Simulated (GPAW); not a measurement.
The system is SiC (Moissanite 3C).

```xyz
2
Lattice="0.0000 2.1790 2.1790 2.1790 0.0000 2.1790 2.1790 2.1790 0.0000" Properties=species:S:1:pos:R:3 pbc="T T T"
Si    0.0000    0.0000    0.0000
C     3.2685    3.2685    3.2685
```

Base run:

* Program: GPAW 26.7.0
* Functional: RPBE
* Potentials or basis: the program's PAW data sets (release 1.2.1) made for this functional
* Cutoff: 800 eV
* Basis: pw
* k mesh: 10 × 10 × 10
* Occupations: fermi-dirac, width 0.05 eV
* Spin: no spin polarisation

Its results: band gap on the k mesh 1.36 eV, indirect (least direct gap 4.55 eV); pressure 7.8 GPa.

**Question.** The run is repeated on the same cell with these changes: functional from RPBE to BLYP; potentials or basis from the program's PAW data sets (release 1.2.1) made for this functional to PAW data sets generated in the run's folder for this functional. What comes out?

**Answer.** Band gap on the k mesh 1.70 eV, indirect (least direct gap 4.82 eV); pressure 8.7 GPa.

Wall times with 2 atoms in the input: RPBE band structure, 25 s; BLYP band structure, 26 s. They ran on one thread of Arm Neoverse V1. This isn't a like-for-like benchmark. The hosts were shared with other jobs.
